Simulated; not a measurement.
Yb on a Zn site in ZnSe

Computed with a plane-wave PAW code (scalar-relativistic, PAW set soft_2): PBE+U (Yb 6 eV), collinear spin where a state has unpaired electrons to hold, 420 eV cutoff, k-mesh 2×2×2 shifted by half a step. The host itself was relaxed with PBE.

The relaxed host crystal (Kohn–Sham gap 1.15 eV over the whole zone):

```
Zn Se
1.0
     0.00000    2.86588    2.86588
     2.86588    0.00000    2.86588
     2.86588    2.86588    0.00000
Zn Se
1 1
Direct
  0.00000 0.00000 0.00000
  0.75000 0.75000 0.75000
```

Supercell of 32 atoms, rows of the matrix [[1,-3,1],[1,1,-3],[1,1,1]] times the cell vectors; Yb on a Zn site at (0.000, 0.000, 0.000) in fractions of the cell above. Atoms are relaxed at the host's cell; charged cells sit in a uniform background.

Distances from the Yb atom (Å), by shell of the perfect crystal:

```
shell  perfect crystal  charge +1  charge 0
 4 Se             2.48       2.78      2.76
```

```csv
charge,moment of the cell (μB),moment on Yb (μB),4f electrons on Yb,gap of the cell on the mesh (eV),carriers
+1,1.00,0.10,13.9,0.00,in a band of the host or near its edge
0,0.00,0.00,–,2.79,none in the bands
```

On this mesh the host's own supercell has a gap of 2.97 eV.

The moment on Yb matches Yb2+ (4f14) at charge 0. At charge +1 a carrier lies in a band of the host or at its edge (levels aligned by the semicore states), so it isn't shown to be bound to the defect (semilocal functionals spread carriers too far and can miss a bound one), and no level is taken from that state.

No formation energy is given, since the elements' reference energies were found without the U used here.

No transition between neighbouring charges can be given. At the valence band top the charges +1 and 0 tie once band filling is counted. Lowest charge for a Fermi level at mid gap: 0, at the conduction band bottom: 0 (among the charges +1, 0).

Caveats: at charge +1: bands were filled unevenly over the k points at some point of the run, open f or d shells may hold a state above the lowest; semilocal functionals make gaps too small, which shifts levels too; small supercell, so energies and levels can be off by tenths of an eV; the atoms kept the symmetry of the start, so a distorted state could lie lower; the program doubts the potential alignment, as is usual in cells this small.

Cost: 6 of the runs behind this took 1.1 s to 2.1 min of wall time each (median 10 s), on 8 threads of Arm Neoverse V2. For example: PBE cell relaxation (2 atoms), 2 s; PBE phonon run, 8.1 s; PBE single point (32 atoms), 13 s; PBE+U relaxation (2 runs, 32 atoms), 66 s to 2.1 min each. Launch command: `dft run input.yaml --threads 8 --pin off --max-ram 16384MiB --backend cpu --events-out ev --progress --plain --runs-dir out`. The times give a sense of scale, and aren't a controlled comparison. The machines were shared, and the program was a development build.
